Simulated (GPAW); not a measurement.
# MnGe (P2_13) in GPAW: reference runs

Aim: a first look at MnGe with PBEsol, on the cell as given.

Everything below comes from runs of GPAW 26.7.0. Logs are shortened: lines on timing, memory, paths and dates and some standing lists are left out, and cuts for length are marked. The log counts tension as positive stress, the text compression.

## 1. Starting point

Symmetry: P2_13, No. 198, cubic system. Conventional cell: a = 4.725 Å, b = 4.725 Å, c = 4.725 Å, α = 90.00°, β = 90.00°, γ = 90.00°. Ge (site symmetry 3) has 7 Mn at 2.41 to 2.65 Å as nearest neighbours. Mn (site symmetry 3) has 7 Ge at 2.41 to 2.65 Å as nearest neighbours.

The cell is a database's computed one.

## 2. Single point, PBEsol, collinear spin, ferromagnetic start

Contents of run.py:

```python
from ase import Atoms
from ase.dft.bandgap import bandgap
from ase.io import write
from ase.units import Bohr, GPa
from gpaw import GPAW, PW, setup_paths
from gpaw.elf import elf_from_dft_calculation

setup_paths.insert(0, '.')

atoms = Atoms(['Ge', 'Ge', 'Ge', 'Ge', 'Mn', 'Mn', 'Mn', 'Mn'],
              cell=[[4.72500306, 0.0, 0.0],
                    [0.0, 4.72500306, 0.0],
                    [0.0, 0.0, 4.72500306]],
              scaled_positions=[[0.15763663, 0.15763663, 0.15763663],
                                [0.65763663, 0.34236337, 0.84236337],
                                [0.84236337, 0.65763663, 0.34236337],
                                [0.34236337, 0.84236337, 0.65763663],
                                [0.86288818, 0.86288818, 0.86288818],
                                [0.36288818, 0.63711182, 0.13711182],
                                [0.13711182, 0.36288818, 0.63711182],
                                [0.63711182, 0.13711182, 0.36288818]],
              pbc=True)
atoms.set_initial_magnetic_moments([0.0, 0.0, 0.0, 0.0, 4.0, 4.0, 4.0, 4.0])

calc = GPAW(mode=PW(600),
            xc='PBEsol',
            kpts={'size': (6, 6, 6), 'gamma': True},
            occupations={'name': 'fermi-dirac', 'width': 0.05},
            nbands=66,
            convergence={'density': 1e-05, 'energy': 1e-05},
            maxiter=150,
            txt='gpaw.txt')
atoms.calc = calc
energy = atoms.get_potential_energy()
forces = atoms.get_forces()
stress = atoms.get_stress()
calc.write('gs.gpw')
write('result.traj', atoms)
print(f'Energy: {energy:.6f} eV')
print('Forces (eV/A):')
print(forces.round(4))
print('Stress (GPa):', (stress / GPa).round(3))
print('Moments:', calc.get_magnetic_moments().round(3))
print('Fermi level:', round(calc.get_fermi_level(), 4), 'eV')
print(f'Gap: {bandgap(calc)[0]:.4f} eV, direct: {bandgap(calc, direct=True)[0]:.4f} eV')

# fields on the real-space grid
write('density.cube', atoms, data=calc.get_pseudo_density() * Bohr**3)
write('potential.cube', atoms, data=calc.get_electrostatic_potential())
write('spin.cube', atoms, data=(calc.get_pseudo_density(spin=0) - calc.get_pseudo_density(spin=1)) * Bohr**3)
write('elf.cube', atoms, data=elf_from_dft_calculation(calc).data)
```

Potentials or basis: PAW data sets generated in the run's folder for this functional, pw.

On the command line:

```console
$ gpaw-setup -f PBEsol Ge Mn
$ OMP_NUM_THREADS=1 python run.py
```

gpaw.txt:

```text
__  _  _
 | _ |_)|_||  |
 |__||  | ||/\| - 26.7.0

Input parameters:
  mode=PW(ecut=600.0),
  convergence={'density': 1e-05, 'energy': 1e-05},
  kpts=MonkhorstPack(size=(6, 6, 6), gamma=True),
  maxiter=150,
  nbands=66,
  occupations=Occupations(name='fermi-dirac', width=0.05),
  xc=XC(name='PBEsol')

Diagonalizing LCAO Hamiltonian
Converting LCAO to pw mode
    .-----------.
   /|         Mn|
  / |           |
 *  |   GeGe    |
 |  Mn          |
 |  |        Ge |
 |  .--MnMn-----.
 | /           /
 |/Ge         /
 *-----------*

Atoms  # Å, Bohr magnetons
|   | symbol |        x |        y |        z |    initial magnetic moments |
|---|--------|----------|----------|----------|-----------------------------|
| 0 |     Ge | 0.744834 | 0.744834 | 0.744834 | ( 0.0000,  0.0000,  0.0000) |
| 1 |     Ge | 3.107335 | 1.617668 | 3.980170 | ( 0.0000,  0.0000,  0.0000) |
| 2 |     Ge | 3.980170 | 3.107335 | 1.617668 | ( 0.0000,  0.0000,  0.0000) |
| 3 |     Ge | 1.617668 | 3.980170 | 3.107335 | ( 0.0000,  0.0000,  0.0000) |
| 4 |     Mn | 4.077149 | 4.077149 | 4.077149 | ( 0.0000,  0.0000,  4.0000) |
| 5 |     Mn | 1.714648 | 3.010355 | 0.647854 | ( 0.0000,  0.0000,  4.0000) |
| 6 |     Mn | 0.647854 | 1.714648 | 3.010355 | ( 0.0000,  0.0000,  4.0000) |
| 7 |     Mn | 3.010355 | 0.647854 | 1.714648 | ( 0.0000,  0.0000,  4.0000) |

Unit cell  # Å
| periodic |        x |        y |        z |  lengths |    angles |
|----------|----------|----------|----------|----------|-----------|
|      yes | 4.725003 | 0.000000 | 0.000000 | 4.725003 | 90.000000 |
|      yes | 0.000000 | 4.725003 | 0.000000 | 4.725003 | 90.000000 |
|      yes | 0.000000 | 0.000000 | 4.725003 | 4.725003 | 90.000000 |

Number of symmetries: 3
Symmetry operations  # r_c * U_cc + t_c -> r_c
|   | kind |            matrix            |
|---|------|------------------------------|
| 0 |  E   |  1, 0, 0,  0, 1, 0,  0, 0, 1 |
| 1 |  C3  |  0, 1, 0,  0, 0, 1,  1, 0, 0 |
| 2 |  C3  |  0, 0, 1,  1, 0, 0,  0, 1, 0 |

BZ-sampling:
  Number of BZ points: 216
  Number of IBZ points: 40

  Monkhorst-Pack size: [6, 6, 6]
  Monkhorst-Pack shift: [0.08333333333333333, 0.08333333333333333, 0.08333333333333333]

K-points  # in reciprocal-cell coordinates
|     |                                coordinates |     weight |
|-----|--------------------------------------------|------------|
|   0 | (  0.00000000,   0.00000000,   0.00000000) | 0.00462963 |
|   1 | (  0.16666667,   0.00000000,  -0.16666667) | 0.02777778 |
|   2 | (  0.16666667,   0.00000000,   0.00000000) | 0.02777778 |
|   3 | (  0.16666667,   0.16666667,  -0.16666667) | 0.02777778 |
|   4 | (  0.16666667,   0.16666667,   0.00000000) | 0.02777778 |
|   5 | (  0.16666667,   0.16666667,   0.16666667) | 0.00925926 |
|   6 | (  0.33333333,  -0.16666667,  -0.33333333) | 0.02777778 |
|   7 | (  0.33333333,  -0.16666667,  -0.16666667) | 0.02777778 |
|   8 | (  0.33333333,  -0.16666667,   0.00000000) | 0.02777778 |
|   9 | (  0.33333333,  -0.16666667,   0.16666667) | 0.02777778 |
| ... |                                            |            |
[... 85 lines left out ...]
  Maximum mixing coefficient: 0.75
  Old densities: 10
  SVD Regularization: 0.005
  Good broyden scale: 1.0
  Trust region scale: 1.0
  Backstep threshold: 4.0
  History deletion threshold: 6.0
  Fourier metric: weight=20.0, sigma=0.015

occupation numbers:
  Fermi-Dirac:
    width: 0.0500  # eV

poisson solver:
  ecut: 4800.0  # eV

xc functional:
  name: PBEsol with 2 nearest neighbor stencil

convergence criteria:
- Maximum integral of absolute [dens]ity change: 1e-05 electrons / valence electron
- Maximum [total energy] change in last 3 cyles: 1e-05 eV / valence electron
- Maximum integral of absolute [eigenst]ate change: 4e-08 eV^2 / valence electron
maximum number of iterations: 150

SCF iterations
|iter     | |      energy | eigst |  dens |  magmom |
|---------|-|-------------|-------|-------|---------|
|iter:   1| |  -61.426622 | +0.47 |       | +16.0313|
|iter:   2| |  -61.423423 | -1.48 | -0.88 | +15.7146|
|iter:   3| |  -62.387150 | -1.70 | -0.92 | +12.5542|
|iter:   4| |  -62.673788 | -1.92 | -1.12 |  +9.1810|
|iter:   5| |  -62.716978 | -2.54 | -1.55 |  +8.1972|
|iter:   6| |  -63.092871 | -2.50 | -1.77 |  +7.9936|
|iter:   7| |  -62.711962 | -2.67 | -1.44 |  +7.4313|
|iter:   8| |  -62.715289 | -4.04 | -2.23 |  +7.5370|
|iter:   9| |  -62.715593 | -4.94 | -2.71 |  +7.5817|
|iter:  10| |  -62.715572c| -5.70 | -3.18 |  +7.5939|
|iter:  11| |  -62.715549c| -6.55 | -3.62 |  +7.5970|
|iter:  12| |  -62.715537c| -7.00 | -4.07 |  +7.5981|
|iter:  13| |  -62.715541c| -7.11 | -4.16 |  +7.5966|
|iter:  14| |  -62.715545c| -7.47c| -4.35 |  +7.5974|
|iter:  15| |  -62.715548c| -7.82c| -4.73 |  +7.5971|
|iter:  16| |  -62.715548c| -8.16c| -5.10c|  +7.5972|

Converged in 16 steps
Energy contributions relative to reference atoms: (reference = -354156.290468)

Energy contributions:
  Kinetic:          60.641803
  Coulomb:         -47.859139
  Zero:              0.787821
  External:          0.000000
  Xc:              -76.267782
  Entropy:          -0.036502
  Spinorbit:         0.000000
  ----------------------------
  Free energy:     -62.733799
  Extrapolated:    -62.715548

dipole moment: (0.000588, 0.000588, 0.000588)  # |e|*Ang

Total magnetic moment: (0.000000, 0.000000, 7.597226)

Local magnetic moments
|        x |        y |         z |
|----------|----------|-----------|
| 0.000000 | 0.000000 | -0.072816 |  # Ge   0
| 0.000000 | 0.000000 | -0.072816 |  # Ge   1
| 0.000000 | 0.000000 | -0.072816 |  # Ge   2
| 0.000000 | 0.000000 | -0.072816 |  # Ge   3
| 0.000000 | 0.000000 |  1.994816 |  # Mn   4
| 0.000000 | 0.000000 |  1.994834 |  # Mn   5
| 0.000000 | 0.000000 |  1.994834 |  # Mn   6
| 0.000000 | 0.000000 |  1.994834 |  # Mn   7

Fermi level: 10.263
Eigenvalues  # (at kpt = [0.000, 0.000, 0.000])
| band index |      eig [eV] | occ [0-1] |      eig [eV] | occ [0-1] |
|------------|---------------|-----------|---------------|-----------|
|          0 |       -69.412 |     1.000 |       -67.201 |     1.000 |
|        ... |               |           |               |           |
|         31 |         7.691 |     1.000 |         8.988 |     1.000 |
|         32 |         8.322 |     1.000 |         9.338 |     1.000 |
|         33 |         8.322 |     1.000 |         9.338 |     1.000 |
|         34 |         8.322 |     1.000 |         9.338 |     1.000 |
|         35 |         9.516 |     1.000 |        11.322 |     0.000 |
|         36 |         9.516 |     1.000 |        11.322 |     0.000 |
[... 8 lines left out ...]
|         45 |        12.139 |     0.000 |        13.243 |     0.000 |
|         46 |        13.312 |     0.000 |        14.316 |     0.000 |
|        ... |               |           |               |           |
|         65 |        28.085 |     0.000 |        28.314 |     0.000 |

No gap
No difference between direct/indirect transitions

Forces  # eV/Ang
|        x |        y |        z |
|----------|----------|----------|
| -0.04005 | -0.04005 | -0.04005 |  # Ge   0
| -0.04004 |  0.04003 |  0.04007 |  # Ge   1
|  0.04007 | -0.04004 |  0.04003 |  # Ge   2
|  0.04003 |  0.04007 | -0.04004 |  # Ge   3
|  0.02851 |  0.02851 |  0.02851 |  # Mn   4
|  0.02850 | -0.02850 | -0.02851 |  # Mn   5
| -0.02851 |  0.02850 | -0.02850 |  # Mn   6
| -0.02850 | -0.02851 |  0.02850 |  # Mn   7

Stress tensor  # eV/Ang^3
|        x |        y |        z |
|----------|----------|----------|
| 0.023127 | 0.000000 | 0.000000 |
| 0.000000 | 0.023127 | 0.000000 |
| 0.000000 | 0.000000 | 0.023127 |

# Writing to gs.gpw (mode='')
```

stdout:

```text
Energy: -62.715548 eV
Forces (eV/A):
[[-0.04   -0.04   -0.04  ]
 [-0.04    0.04    0.0401]
 [ 0.0401 -0.04    0.04  ]
 [ 0.04    0.0401 -0.04  ]
 [ 0.0285  0.0285  0.0285]
 [ 0.0285 -0.0285 -0.0285]
 [-0.0285  0.0285 -0.0285]
 [-0.0285 -0.0285  0.0285]]
Stress (GPa): [3.705 3.705 3.705 0.    0.    0.   ]
Moments: [-0.073 -0.073 -0.073 -0.073  1.995  1.995  1.995  1.995]
Fermi level: 10.2631 eV
Gap: 0.0000 eV, direct: 0.0000 eV
```

It took 10 min on 1 thread of Arm Neoverse V1, shared host; peak memory 0.52 GiB.

What came out:

```
Free energy            : -62.7338 eV
Pressure               : -3.7 GPa
Largest force          : 0.069 eV/Å
Band gap on the k mesh : none (metal or under the smearing width)
Net moment             : 7.60 μB per cell
Site moments           : Ge -0.07; Mn +1.99 μB
```

Forces on the atoms (eV/Å):
```
Ge  -0.040 -0.040 -0.040
Ge  -0.040  0.040  0.040
Ge   0.040 -0.040  0.040
Ge   0.040  0.040 -0.040
Mn   0.029  0.029  0.029
Mn   0.028 -0.029 -0.029
Mn  -0.029  0.028 -0.029
Mn  -0.029 -0.029  0.028
```

Levels at points of the mesh, in eV from the Fermi level:
Spin up:
```csv
k point,band 40,band 41,band 42,band 43,band 44,band 45
"(0.00, 0.00, 0.00)",-0.73,-0.02,-0.02,-0.02,1.88,1.88
"(0.50, 0.00, 0.00)",-0.54,-0.37,-0.37,1.10,1.10,1.21
"(0.50, 0.50, 0.00)",-0.93,0.13,0.13,0.47,0.47,1.67
"(0.50, 0.50, 0.50)",-1.04,-0.10,-0.10,-0.10,-0.10,4.21
```
Spin down:
```csv
k point,band 30,band 31,band 32,band 33,band 34,band 35,band 36,band 37,band 38,band 39
"(0.00, 0.00, 0.00)",-1.27,-1.27,-1.27,-0.92,-0.92,-0.92,1.06,1.06,1.06,1.30
"(0.50, 0.00, 0.00)",-1.32,-1.20,-1.20,-0.71,-0.71,0.16,0.16,1.00,1.00,1.27
"(0.50, 0.50, 0.00)",-1.25,-0.43,-0.43,-0.14,-0.14,0.17,0.17,0.27,0.27,0.99
"(0.50, 0.50, 0.50)",-1.35,-1.35,-1.35,0.53,0.53,0.53,0.53,0.77,0.77,0.77
```
